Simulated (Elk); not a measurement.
LiBr:

```
CELL_PARAMETERS angstrom
0.00000 2.75065 2.75065
2.75065 0.00000 2.75065
2.75065 2.75065 0.00000
ATOMIC_POSITIONS crystal
Br 0.50000 0.50000 0.50000
Li 0.00000 0.00000 0.00000
```

Base run:

```yaml
Program: Elk 11.2.3 (patched build)
Functional: TB-mBJ
Potentials_or_basis: APW+lo
rgkmax: 8
k_mesh: 8 × 8 × 8
Occupations: fermi-dirac, width 0.05 eV
Spin: no spin polarisation
```

Its results: band gap on the k mesh 6.71 eV, direct.

Question: The run is repeated on the same cell with these changes: functional from TB-mBJ to PBEsol. What comes out?

Answer: Band gap on the k mesh 4.78 eV, direct.

Caveats: this is a model potential without an energy functional, so only levels have meaning (some runs).

Time and hardware: of two timed runs behind this (inputs of 2 atoms), the shorter took 12 s of wall time and the longer 52 s, on 2 threads of Arm Neoverse V2. The hosts were shared, so the times are rough.
